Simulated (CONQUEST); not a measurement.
# HfPd (P1) in CONQUEST: convergence with smearing width

Aim: find how far smearing width must go before the results for HfPd settle, at LDA. This setting moves, with any that are tied to it; all else stays.

Program: CONQUEST 1.3. These are calculated values, not measurements. Logs are shortened: lines on timing, memory, paths and dates and some standing lists are left out, and cuts for length are marked.

### 1 The cell of the first run

The typed cell holds 2 atoms: a = 3.306 Å, b = 3.306 Å, c = 3.306 Å, α = 90.00°, β = 90.00°, γ = 90.00°.

The cell comes from a database or a generator and needn't be the stable form of this composition.

The cell isn't the ideal one: atoms moved at random.

### 2 With smearing width 0.4 eV

Contents of Conquest_input:

```
IO.Title HfPd
IO.Coordinates coords.dat
IO.FractionalAtomicCoords T
IO.Iprint 2
IO.Iprint_init 1
General.NumberOfSpecies 2
General.PseudopotentialType hamann
AtomMove.TypeOfRun static
AtomMove.FullStress T
Grid.GridCutoff 120
DM.SolutionMethod diagon
Diag.MPMesh T
Diag.GammaCentred T
Diag.MPMeshX 8
Diag.MPMeshY 8
Diag.MPMeshZ 8
Diag.kT 0.01469973
minE.SCTolerance 1e-6
SC.MaxIters 100
IO.AtomChargeOutput T
%block ChemicalSpeciesLabel
1 178.490 Hf
2 106.420 Pd
%endblock
```

Contents of coords.dat:

```
    6.2466492167     0.0000000000     0.0000000000
    0.0000000000     6.2466492167     0.0000000000
    0.0000000000     0.0000000000     6.2466492167
2
  0.0094820000   0.9686190000   0.0067470000 1 T T T
  0.4669740000   0.5129460000   0.4921040000 2 T T T
```

Potentials or basis: PseudoDojo NC LDA, SZP, grid cutoff 120 Ha.

Launch:

```console
$ OMP_NUM_THREADS=1 Conquest
```

Wall time 51 s (1 thread of Intel Xeon at 2.60GHz (Ice Lake), shared host); peak memory 0.34 GiB.

Results:

| Quantity | Value |
| --- | --- |
| Free energy | -5209.8219 eV |
| Pressure | -3.7 GPa |
| Largest force | 0.740 eV/Å |
| Band gap on the k mesh | none (metal or under the smearing width) |
| Mulliken charges | Hf +0.34; Pd -0.34 e |

### 3 With smearing width 0.3 eV

Conquest_input, as its differences from that of step 2:

```diff
@@ -16,3 +16,3 @@
 Diag.MPMeshZ 8
-Diag.kT 0.01469973
+Diag.kT 0.01102480
 minE.SCTolerance 1e-6
```

coords.dat is that of step 2.

Potentials or basis: PseudoDojo NC LDA, SZP, grid cutoff 120 Ha.

Launch:

```console
$ OMP_NUM_THREADS=1 Conquest
```

Wall time 45 s (1 thread of Intel Xeon at 2.60GHz (Ice Lake), shared host); peak memory 0.34 GiB.

It converged, with:

```
Free energy            : -5209.6189 eV
Pressure               : -4.3 GPa
Largest force          : 0.723 eV/Å
Band gap on the k mesh : none (metal or under the smearing width)
Mulliken charges       : Hf +0.33; Pd -0.33 e
```

### 4 With smearing width 0.2 eV

Conquest_input, as its differences from that of step 3:

```diff
@@ -16,3 +16,3 @@
 Diag.MPMeshZ 8
-Diag.kT 0.01102480
+Diag.kT 0.00734986
 minE.SCTolerance 1e-6
```

coords.dat is that of step 3.

Launch:

```console
$ OMP_NUM_THREADS=1 Conquest
```

Run time: 46 s. Hardware: 1 thread of Intel Xeon at 2.60GHz (Ice Lake), shared host; peak memory 0.34 GiB.

The run converged. Its results:

* Free energy: -5209.4660 eV
* Pressure: -4.7 GPa
* Largest force: 0.729 eV/Å
* Band gap on the k mesh: none (metal or under the smearing width)
* Mulliken charges: Hf +0.33; Pd -0.33 e

### 5 With smearing width 0.1 eV

Conquest_input, as its differences from that of step 4:

```diff
@@ -16,3 +16,3 @@
 Diag.MPMeshZ 8
-Diag.kT 0.00734986
+Diag.kT 0.00367493
 minE.SCTolerance 1e-6
```

coords.dat is that of step 4.

Launch:

```console
$ OMP_NUM_THREADS=1 Conquest
```

Wall time 45 s (1 thread of Intel Xeon at 2.60GHz (Ice Lake), shared host); peak memory 0.33 GiB.

It converged, with:

* Free energy: -5209.3749 eV
* Pressure: -4.9 GPa
* Largest force: 0.754 eV/Å
* Band gap on the k mesh: none (metal or under the smearing width)
* Mulliken charges: Hf +0.33; Pd -0.33 e

### 6 With smearing width 0.05 eV

Conquest_input, as its differences from that of step 5:

```diff
@@ -16,3 +16,3 @@
 Diag.MPMeshZ 8
-Diag.kT 0.00367493
+Diag.kT 0.00183747
 minE.SCTolerance 1e-6
```

coords.dat is that of step 5.

Potentials or basis: PseudoDojo NC LDA, SZP, grid cutoff 120 Ha.

Launch:

```console
$ OMP_NUM_THREADS=1 Conquest
```

Wall time 46 s (1 thread of Intel Xeon at 2.60GHz (Ice Lake), shared host); peak memory 0.34 GiB.

The run converged. Its results:

```yaml
Free_energy: -5209.3556 eV
Pressure: -4.8 GPa
Largest_force: 0.762 eV/Å
Band_gap_on_the_k_mesh: none (metal or under the smearing width)
Mulliken_charges: Hf +0.33; Pd -0.33 e
```

### 7 With smearing width 0.025 eV

Conquest_input, as its differences from that of step 6:

```diff
@@ -16,3 +16,3 @@
 Diag.MPMeshZ 8
-Diag.kT 0.00183747
+Diag.kT 0.00091873
 minE.SCTolerance 1e-6
```

coords.dat is that of step 6.

Launch:

```console
$ OMP_NUM_THREADS=1 Conquest
```

It took 51 s on 1 thread of Intel Xeon at 2.60GHz (Ice Lake), shared host; peak memory 0.34 GiB.

Results (log left out):

* Free energy: -5209.3519 eV
* Pressure: -4.8 GPa
* Largest force: 0.761 eV/Å
* Band gap on the k mesh: none (metal or under the smearing width)
* Mulliken charges: Hf +0.33; Pd -0.33 e

### 8 With smearing width 0.01 eV

Conquest_input, as its differences from that of step 7:

```diff
@@ -16,3 +16,3 @@
 Diag.MPMeshZ 8
-Diag.kT 0.00091873
+Diag.kT 0.00036749
 minE.SCTolerance 1e-6
```

coords.dat is that of step 7.

Launch:

```console
$ OMP_NUM_THREADS=1 Conquest
```

It took 51 s on 1 thread of Intel Xeon at 2.60GHz (Ice Lake), shared host; peak memory 0.34 GiB.

The run converged. Its results:

```yaml
Free_energy: -5209.3511 eV
Pressure: -4.8 GPa
Largest_force: 0.759 eV/Å
Band_gap_on_the_k_mesh: none (metal or under the smearing width)
Mulliken_charges: Hf +0.33; Pd -0.33 e
```

### 9 With smearing width 0.005 eV

Conquest_input, as its differences from that of step 8:

```diff
@@ -16,3 +16,3 @@
 Diag.MPMeshZ 8
-Diag.kT 0.00036749
+Diag.kT 0.00018375
 minE.SCTolerance 1e-6
```

coords.dat is that of step 8.

Potentials or basis: PseudoDojo NC LDA, SZP, grid cutoff 120 Ha.

Launch:

```console
$ OMP_NUM_THREADS=1 Conquest
```

The log of the run:

```text
Simulation cell dimensions:     6.2466 a0 x     6.2466 a0 x     6.2466 a0

      Atomic coordinates (a0)
         Atom         X         Y         Z  Species
            1    0.0592    6.0506    0.0421        1
            2    2.9170    3.2042    3.0740        2

         Monkhorst-Pack mesh:   8 x   8 x   8 gamma-centred
        This calculation includes non-local pseudopotentials,
         with a maximum core radius of      8.18838327

    Job title: HfPd
    Job to be run: static calculation

[... 5 lines left out ...]
      Using Fermi-Dirac smearing

    Integration grid size:     32 x   32 x   32

    Integration grid spacing:  0.195 a0 x 0.195 a0 x 0.195 a0

    Number of species:  2
    --------------------------------------------------------
    |   #  mass (au)  Charge (e)  SF Rad (a0)  NSF  Label  |
    --------------------------------------------------------
    |   1    178.490      12.000        8.394   13  Hf     |
    |   2    106.420      18.000        7.613   13  Pd     |
    --------------------------------------------------------
          SCF tolerance:                 0.00000100
          SCF iterations:               100

    LibXC version:  6. 2. 2
    Using the LDA functional Slater exchange
    Using the LDA functional Perdew & Wang

           radial cut-off to be used is taken to be max PAO cut-off radius for this species:    8.188383

           greatest ang. mom. for making density from PAOs:  2

           radial cut-off to be used is taken to be max PAO cut-off radius for this species:    7.404048

           greatest ang. mom. for making density from PAOs:  2
    Minimum blocs/proc is      512. Maximum blocs/proc is      512
    set_atom_dens: In set_atomic_density, electrons :      30.000000000000
 matrix_size & matrix_size_padH =           26          26

    Screened ion int: energy:    -147.600855024133 Ha

    new_SC_potl: Starting.  Tolerance:  0.10000E-05

    PulayMixSC: Starting Pulay mixing, A_up =  0.500 A_dn =  0.500
    PulayMixSC: Spin non-polarised calculation.
          Harris-Foulkes Energy            :      -191.456161669598316 Ha
          GroundState Energy (E-(1/2)TS)   :      -191.456161798322512 Ha
          Free Energy (E-TS)               :      -191.456161927046736 Ha
          DFT Total Energy                 :      -191.429019213137963 Ha
          Total number of electrons        :        29.999999999999886
    PulayMixSC: Pulay iteration     1 residual:              0.29064E-02
          Harris-Foulkes Energy            :      -191.444561450710523 Ha
          GroundState Energy (E-(1/2)TS)   :      -191.444561961326514 Ha
          Free Energy (E-TS)               :      -191.444562471942476 Ha
          DFT Total Energy                 :      -191.429007168698945 Ha
          Total number of electrons        :        30.000017180251064
    PulayMixSC: Pulay iteration     2 residual:              0.13989E-02
          Harris-Foulkes Energy            :      -191.442893758781906 Ha
          GroundState Energy (E-(1/2)TS)   :      -191.442899277587742 Ha
          Free Energy (E-TS)               :      -191.442904796393577 Ha
          DFT Total Energy                 :      -191.428250897706732 Ha
          Total number of electrons        :        30.000025641263278
    PulayMixSC: Pulay iteration     3 residual:              0.15711E-02
          Harris-Foulkes Energy            :      -191.440178770782381 Ha
          GroundState Energy (E-(1/2)TS)   :      -191.440180124437347 Ha
          Free Energy (E-TS)               :      -191.440181478092342 Ha
          DFT Total Energy                 :      -191.439899329276841 Ha
          Total number of electrons        :        30.000033179843719
    PulayMixSC: Pulay iteration     4 residual:              0.24092E-03
          Harris-Foulkes Energy            :      -191.440120855217572 Ha
          GroundState Energy (E-(1/2)TS)   :      -191.440122402077350 Ha
          Free Energy (E-TS)               :      -191.440123948937156 Ha
          DFT Total Energy                 :      -191.440082340760284 Ha
          Total number of electrons        :        30.000038314990967
    PulayMixSC: Pulay iteration     5 residual:              0.74951E-04
          Harris-Foulkes Energy            :      -191.440113278403715 Ha
          GroundState Energy (E-(1/2)TS)   :      -191.440114780350711 Ha
          Free Energy (E-TS)               :      -191.440116282297708 Ha
          DFT Total Energy                 :      -191.440112828365443 Ha
          Total number of electrons        :        30.000038241952819
    PulayMixSC: Pulay iteration     6 residual:              0.89192E-05
          Harris-Foulkes Energy            :      -191.440113289528369 Ha
          GroundState Energy (E-(1/2)TS)   :      -191.440114787313661 Ha
          Free Energy (E-TS)               :      -191.440116285098952 Ha
          DFT Total Energy                 :      -191.440113258840881 Ha
          Total number of electrons        :        30.000038077492359
    PulayMixSC: Pulay iteration     7 residual:              0.23282E-05
          Harris-Foulkes Energy            :      -191.440113041311463 Ha
          GroundState Energy (E-(1/2)TS)   :      -191.440114540208242 Ha
          Free Energy (E-TS)               :      -191.440116039105050 Ha
          DFT Total Energy                 :      -191.440113041027303 Ha
          Total number of electrons        :        30.000038340486213
    PulayMixSC: Pulay iteration     8 residual:              0.26479E-06
    PulayMixSC: Reached SCF tolerance of  0.26479E-06 after      8 iterations
      | Number of electrons      =        30.000038
      |* band energy as 2Tr[K.H] =       -36.905843718406182 Ha
      |  screened ion-ion energy =      -147.600855024132983 Ha
      |  Ha correction           =         1.086176313225301 Ha
      |  XC correction           =        -8.019591991022342 Ha
      | GS Energy as E-(1/2)TS   =      -191.440114540208242 Ha
      | Free Energy as E-TS      =      -191.440116039105050 Ha
      |* Harris-Foulkes energy   =      -191.440113041311463 Ha
      |* DFT total energy        =      -191.440113041027303 Ha
      |  estimated accuracy      =        -0.000000000284160 Ha

    force: Forces on atoms (Ha/a0)
    force:  Atom   X              Y              Z
    force:     1  -0.0099201962   0.0102545196  -0.0036389688
    force:     2   0.0099042753  -0.0102454549   0.0036630004

    force: Maximum force :        0.01025452(Ha/a0) on atom         1 in y direction
    force: Force Residual:        0.01471885 Ha/a0
    force: Total stress:          4.89600662     1.33803011    -0.48940028 GPa
                             1.33803011     4.89415604     0.49444739
                            -0.48940028     0.49444739     4.65191292
    force: Average pressure:     -4.81402520 GPa

    force: Finished force
    get_E_and_F: Change in energy during last step of electronic optimisation:  0.24822E-06

    BIBLIOGRAPHY: Please consider citing the following references in the conquest.bib file

    CONQUEST:         Bowler2002pt, Miyazaki2004, Nakata2020
    Basis:            Bowler2019
    DM:               Bowler:2006xr
    Pseudopotentials: Hamann2013, Bowler2019
    XC references from LibXC:
      P. A. M. Dirac.,  Math. Proc. Cambridge Philos. Soc. 26, 376 (1930)
```

Wall time 52 s (1 thread of Intel Xeon at 2.60GHz (Ice Lake), shared host); peak memory 0.33 GiB.

What came out:

* Free energy: -5209.3509 eV
* Pressure: -4.8 GPa
* Largest force: 0.757 eV/Å
* Band gap on the k mesh: none (metal or under the smearing width)
* Mulliken charges: Hf +0.33; Pd -0.33 e

### 10 The series at a glance

| smearing width | energy less the tightest run, at zero smearing (meV/atom) | pressure (GPa) | largest force (eV/Å) | SCF cycles | CPU time (s) | peak memory (GiB) |
| --- | --- | --- | --- | --- | --- | --- |
| 0.4 eV | -9.76 | -3.72 | 0.740 | 8 | 51 | 0.34 |
| 0.3 eV | 0.41 | -4.28 | 0.723 | 7 | 45 | 0.34 |
| 0.2 eV | 4.71 | -4.69 | 0.729 | 7 | 46 | 0.34 |
| 0.1 eV | 1.92 | -4.90 | 0.754 | 7 | 45 | 0.33 |
| 0.05 eV | 0.43 | -4.84 | 0.762 | 7 | 46 | 0.34 |
| 0.025 eV | 0.03 | -4.82 | 0.761 | 8 | 50 | 0.34 |
| 0.01 eV | 0.00 | -4.81 | 0.759 | 8 | 51 | 0.34 |
| 0.005 eV | 0.00 | -4.81 | 0.757 | 8 | 52 | 0.33 |

Against the tightest run, the energy stays within 1 meV/atom from 0.05 eV on; the pressure stays within 0.1 GPa from 0.1 eV on; the largest force stays within 0.005 eV/Å from 0.1 eV on. Narrower smearing needs a denser k mesh, so at a fixed mesh the narrowest width isn't the most accurate. The tightest run that finished is the yardstick and may itself not be fully converged.

Caveats: the atomic basis is small; the basis of atomic orbitals isn't converged, which shifts pressures, moduli and gaps.
